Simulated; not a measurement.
From input file to script: KSe, space group Fm-3m.

```yaml
crystal:
  lattice:
    - [0.0, 3.372713, 3.372713]
    - [3.372713, 0.0, 3.372713]
    - [3.372713, 3.372713, 0.0]
  atoms:
    - { symbol: K, position: [0.0, 0.0, 0.0] }
    - { symbol: Se, position: [0.5, 0.5, 0.5] }
kpoints:
  mp_grid:
    grid: [6, 6, 6]
hamiltonian:
  xc: pbe
scf:
  occupations:
    method: fermi_dirac
output:
  forces: true
checkpoint:
  write: ground.run
```

The script, `run_restart.py`:
```python
"""A run of KSe that can be started again."""

import warnings

import dft as az
from ase import Atoms

warnings.simplefilter("ignore", az.DeckWarning)

atoms = Atoms(
    ["K", "Se"],
    scaled_positions=[
        [0.0, 0.0, 0.0],
        [0.5, 0.5, 0.5],
    ],
    cell=[
        [0.0, 3.372713, 3.372713],
        [3.372713, 0.0, 3.372713],
        [3.372713, 3.372713, 0.0],
    ],
    pbc=True,
)
crystal = az.Crystal.from_ase(atoms)

base = (
    crystal.calculation()
    .functional("pbe")
    .kpoints(6)
    .occupations("fermi_dirac")
    .forces()
    .checkpoint(write="ground.run")
)
with az.exiting_at_sigterm():
    res = base.run(threads=1, pin="off", resume=True)
print("returned:", type(res).__name__)
print(f"F = {res.report['free_energy_ev']:.5f} eV, {res.report['n_iterations']} iterations")
```

`python run_restart.py` gives:
```text
returned: RunOutcome
F = -7007.81126 eV, 6 iterations
```

`python run_restart.py` gives:
```text
returned: CompletedStep
F = -7007.81126 eV, 6 iterations
```

Notes:
- Total energies depend on the potentials; only differences at equal settings carry meaning. A total without «per atom» is that of the cell as typed.
- The mesh is modest for a metal, so energies can be off by several to tens of meV an atom and pressures by half a GPa or more; differences at equal mesh fare better.
- The structure comes from a database of computed cells and needn't be a stable or known phase.
- Run time: 2.1 s on 1 thread of Arm Neoverse V2, on a shared host, peak memory 0.38 GiB.

(Lines on the test bed's own set-up are left out of the output.)
